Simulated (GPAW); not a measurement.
Runs of GPAW 26.7.0 on HfB2. The structure is hexagonal, space group P6/mmm (No. 191). Conventional cell: a = 3.140 Å, b = 3.140 Å, c = 3.480 Å, α = 90.00°, β = 90.00°, γ = 120.00°. Around Hf (site symmetry 6/mmm) lie 12 B at 2.51 Å. B (site symmetry -6m2) has 3 B at 1.81 Å as nearest neighbours. 

```csv
task,level,potentials or basis,U,cell,band path,band points,optimizer,fmax,max steps,gap on the mesh (eV),pressure (GPa),relaxed volume (Å³/atom)
band structure,PBE+U,"GPAW PAW data sets (gpaw-data 1.2.1), pw",Hf d U = 3 eV,as given,"GMKGALHA,LM,KH",60,-,-,-,-,10.8,-
relaxation of cell and atoms,PBEsol+D3(BJ),"PAW data sets generated in the run's folder for this functional, pw",-,relaxed,-,-,BFGS,0.02 eV/Å,60,none,-0.1,9.56
relaxation of cell and atoms,r2SCAN,"GPAW PAW data sets (gpaw-data 1.2.1), pw",-,relaxed,-,-,BFGS,0.01 eV/Å,60,none,0.0,(b)
relaxation of cell and atoms,PBEsol,"PAW data sets generated in the run's folder for this functional, pw",-,relaxed,-,-,BFGS,0.02 eV/Å,60,none,0.0,9.77
relaxation of cell and atoms,PBEsol+D3,"PAW data sets generated in the run's folder for this functional, pw",-,relaxed,-,-,BFGS,0.02 eV/Å,60,none,-0.1,9.66
relaxation of cell and atoms,PBEsol+D3(BJ)+ATM,"PAW data sets generated in the run's folder for this functional, pw",-,relaxed,-,-,BFGS,0.02 eV/Å,60,none,-0.2,(a)
relaxation of cell and atoms,PBEsol+D4,"PAW data sets generated in the run's folder for this functional, pw",-,relaxed,-,-,BFGS,0.02 eV/Å,60,none,-0.1,9.65
```

Alike in all rows: no spin polarisation; k mesh 7 × 7 × 6; cutoff (eV) 800; smearing fermi-dirac 0.05 eV.

Problem. Estimate the missing entries.

Solution. (a) 9.60; (b) 9.92.

Caveats: the real-space grid changes only in steps as the cell moves (some runs); pairwise dispersion overbinds metals, which lowers pressure and volume (some runs); spin-orbit coupling is left out, which moves the levels of the heavy elements (some runs); U without spin polarisation on a metal has little footing (some runs); the U is typed as a test and isn't derived for this compound (some runs); the PAW data sets were made with another functional, which shifts forces and pressure a little (some runs).

A k mesh can miss the band edges, and the runs leave out spin-orbit coupling on Hf.

A gap of «none» marks a metal or a gap under the smearing width.

Time and hardware: 7 timed runs behind this (inputs of 3 atoms) needed 23 s to 3.5 min of wall time each (median 79 s), on one thread of Arm Neoverse V2 or Intel Xeon 6975P-C (Granite Rapids). Among them: PBE+U band structure, 23 s; PBEsol cell relaxation, 60 s; PBEsol+D3 cell relaxation, 72 s; PBEsol+D3(BJ) cell relaxation, 83 s; PBEsol+D4 cell relaxation, 2.4 min; r2SCAN cell relaxation, 3.5 min. This isn't a like-for-like benchmark. The hosts were shared with other jobs, which can slow a run.
